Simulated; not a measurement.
LiScS2: do energies and stresses tell the same story?

Level of theory: DFT PBE, scalar-relativistic, plane waves, PAW.

Cutoff 420 eV; k points 9×9×9 on the computed 4-atom cell (Γ-centred); Gaussian smearing, width 0.02 eV; no spin polarisation.

Relaxed cell: R-3m, a = 3.694 Å, b = 3.694 Å, c = 18.262 Å, α = 90.00°, β = 90.00°, γ = 120.00°, 4 atoms in the primitive cell. Whether it is the stable form of this composition wasn't checked.

Energies at zero smearing and pressures from the stress tensor, at volumes with shape and atoms relaxed:
| V (Å³/atom) | E − E(first) (meV/atom) | P (GPa) |
| --- | --- | --- |
| 15.829 | 0.00 | 9.23 |
| 16.369 | -26.04 | 6.31 |
| 16.908 | -43.05 | 3.84 |
| 17.448 | -52.41 | 1.76 |
| 17.987 | -55.30 | 0.00 |
| 18.527 | -52.70 | -1.50 |
| 19.067 | -45.46 | -2.77 |
| 19.786 | -29.78 | -4.17 |

Q: Check P = −dE/dV between neighbouring volumes, and get the bulk modulus from the pressures alone.

A: With 1 eV/Å³ = 160.2 GPa:
| middle V (Å³/atom) | −ΔE/ΔV (GPa) | mean P (GPa) |
| --- | --- | --- |
| 16.099 | 7.733 | 7.769 |
| 16.638 | 5.049 | 5.077 |
| 17.178 | 2.778 | 2.799 |
| 17.718 | 0.859 | 0.877 |
| 18.257 | -0.771 | -0.750 |
| 18.797 | -2.149 | -2.133 |
| 19.426 | -3.491 | -3.469 |

The two differ by 0.04 GPa at most. The mean of two end pressures misses the average over a step by about ΔV² P″/12, up to 0.04 GPa here; with that taken off 0.01 GPa remains. Around V = 17.987 Å³/atom, the two neighbours give B = −V ΔP/ΔV = 17.987 × 3.25 / 1.079 = 54.2 GPa, against B0 = 54.1 GPa from the Birch–Murnaghan fit of the energies.

Wall time of the runs with 4 atoms in the input, where recorded: PBE fixed-volume relaxation (7 runs), 14 to 18 s each; PBE cell relaxation, 21 s; PBE single point, 36 s. They ran on one thread of Intel Xeon 6975P-C (Granite Rapids). Launch command: `dft run input.yaml --threads 1 --pin off --max-ram 2560MiB --backend cpu --events-out ev --progress --plain --runs-dir out`. The times give a sense of scale, and aren't a controlled comparison. The hosts were shared, and the program was a development build.
